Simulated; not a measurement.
Runs of the program on Ag. The structure is cubic, space group Fm-3m (No. 225). The conventional cell has a = 4.085 Å, b = 4.085 Å, c = 4.085 Å, α = 90.00°, β = 90.00°, γ = 90.00°. Ag (site symmetry m-3m) is surrounded by 12 Ag at 2.89 Å.

```tsv
task	level	spin	cell	k mesh	mesh quality	gap on the mesh (eV)	pressure (GPa)	relaxed volume (Å³/atom)
relaxation of cell and atoms	revPBE+D4	off	relaxed	11 × 11 × 11	not flagged	-	0.0	16.85
relaxation of cell and atoms	revPBE+D3(BJ)	off	relaxed	11 × 11 × 11	not flagged	-	0.0	(b)
relaxation of cell and atoms	PBE0	off	relaxed	6 × 6 × 6	coarse	none	0.0	18.08
relaxation of cell and atoms	RPBE+D3(BJ)	off	relaxed	11 × 11 × 11	not flagged	-	0.0	14.20
relaxation of cell and atoms	PBEsol+D4	off	relaxed	11 × 11 × 11	not flagged	-	0.0	(a)
relaxation of cell and atoms	B3LYP	off	relaxed	6 × 6 × 6	coarse	none	0.0	19.27
relaxation of cell and atoms	BLYP+D3(BJ)	off	relaxed	11 × 11 × 11	not flagged	-	0.0	16.88
relaxation of cell and atoms	PBEsol+D3(BJ)	off	relaxed	11 × 11 × 11	not flagged	none	0.0	15.89
relaxation of cell and atoms	RPBE+D4	off	relaxed	11 × 11 × 11	not flagged	-	0.0	16.88
single point	PBE0	SOC, no magnetisation	as given	5 × 5 × 5	coarse	none	(c)	-
single point	B3LYP	off	as given	6 × 6 × 6	coarse	none	12.0	-
```

Alike in all rows: potentials or basis built-in PAW; cutoff (eV) 420; smearing fermi-dirac 0.05 eV.

**Question.** Estimate the missing entries.

**Answer.** (a) 16.21; (b) 16.49; (c) 2.6.

Caveats: some runs use coarse meshes; the PAW data sets come from PBE, with cores solved anew for the run's functional, which leaves a small shift of forces and pressure; the plane-wave basis is chosen anew once the cell has moved, so the energies of steps on either side of that aren't comparable (some runs); the thresholds are loose for stress (some runs); the volume moved by over 15 % (some runs); the volume moved by -17 % from the deposited cell, more than functionals usually miss (some runs); the volume moved by +13 % from the deposited cell, more than functionals usually miss (some runs); pairwise dispersion overbinds metals, which lowers pressure and volume (some runs).

A k mesh can miss the band edges, and rows without SOC leave out spin-orbit coupling on Ag.

A gap of «none» marks a metal or a gap under the smearing width.

Runs at the PBE level aren't shown here.

Timing: 11 timed runs behind this took 1.3 to 35 s of wall time each (median 1.9 s), on 2 threads of Arm Neoverse V1 or Arm Neoverse V2. For example: BLYP+D3(BJ) cell relaxation, 1.3 s; RPBE+D4 cell relaxation, 1.6 s; revPBE+D4 cell relaxation, 1.7 s; PBEsol+D4 cell relaxation, 2.4 s; PBE0 cell relaxation, 22 s; B3LYP cell relaxation, 35 s. Launch command: `dft run input.yaml --threads 2 --pin off --max-ram 5632MiB --backend cpu --events-out ev --progress --plain --runs-dir out`. This isn't a like-for-like benchmark. The hosts were shared, so the times are rough. The program was a development build.
